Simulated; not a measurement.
Set up this calculation, as the native input.

* Task: single point
* Functional: PBE
* Potentials or basis: built-in PAW
* Cutoff: 420 eV (not typed: the program's choice for these potentials)
* k mesh: 8 × 8 × 8
* Occupations: gaussian, width 0.017 eV
* Spin: no spin polarisation

TaRu:

```xyz
2
Lattice="3.1870 0.0000 0.0000 0.0000 3.1870 0.0000 0.0000 0.0000 3.1870" Properties=species:S:1:pos:R:3 pbc="T T T"
Ta    1.5935    1.5935    1.5935
Ru    0.0000    0.0000    0.0000
```

One way to write it, as run:

input.yaml

```yaml
crystal:
  lattice:
    - [3.187, 0.0, 0.0]
    - [0.0, 3.187, 0.0]
    - [0.0, 0.0, 3.187]
  atoms:
    - { symbol: Ta, position: [0.5, 0.5, 0.5] }
    - { symbol: Ru, position: [0.0, 0.0, 0.0] }
hamiltonian:
  xc: pbe
  pseudopotentials: { kind: paw }
kpoints:
  mp_grid: { grid: [8, 8, 8] }
scf:
  occupations: { method: gaussian, width: 0.017 }
output:
  forces: true
  stress: true
  eigenvalues: true
```

Potentials or basis: built-in PAW.

Run with:

```bash
$ dft run input.yaml --threads 2 --pin off --max-ram 5632MiB --backend cpu --events-out ev --progress --plain --runs-dir out
```

Results of the run:

```yaml
Pressure: -2.9 GPa
Band_gap_on_the_k_mesh: none (metal or under the smearing width)
```

Run time: 0.83 s on 2 threads of Arm Neoverse V1, on a shared host, peak memory 0.3 GiB.
